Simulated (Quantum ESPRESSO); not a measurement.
LiMnAs: equation of state with PBE

Crystal: LiMnAs.

```xyz
6
Lattice="4.2630 0.0000 0.0000 0.0000 4.2630 0.0000 0.0000 0.0000 6.1790" Properties=species:S:1:pos:R:3 pbc="T T T"
As    2.1315    0.0000    1.4953
As    0.0000    2.1315    4.6837
Mn    2.1315    2.1315    0.0000
Mn    0.0000    0.0000    0.0000
Li    2.1315    2.1315    3.0895
Li    0.0000    0.0000    3.0895
```

| Quantity | Value |
| --- | --- |
| Program | Quantum ESPRESSO 7.5 |
| Task | equation of state |
| Functional | PBE |
| Potentials or basis | SSSP 1.3 efficiency PBE |
| Cutoff | 884 eV |
| Density cutoff | 10612 eV |
| k mesh | 5 × 5 × 4 |
| Occupations | fermi-dirac, width 0.05 eV |
| Spin | collinear spin, ferromagnetic start |
| Starting moments | [0.0, 0.0, 4.0, 4.0, 0.0, 0.0] μB |

```yaml
Equilibrium_volume: "17.85 Å³/atom (rough: see the caveat)"
Bulk_modulus_at_fixed_shape_and_positions: 31 GPa (rough)
```

Energy against volume, from the lowest point:
| volume (Å³/atom) | energy (meV/atom) |
| --- | --- |
| 17.592 | 0.28 |
| 17.967 | 0.00 |
| 18.341 | 1.17 |
| 18.715 | 3.98 |
| 19.090 | 8.22 |
| 19.464 | 13.91 |
| 19.838 | 21.16 |

All runs of the series together: 21 min on 2 threads of Arm Neoverse V1 (shared host).

Caveat: the fit is doubtful: noisy points or a state that changes with volume; the cell was scaled at fixed shape and fractional positions, which overstates the stiffness of a crystal with free parameters, most of all of layers and chains.
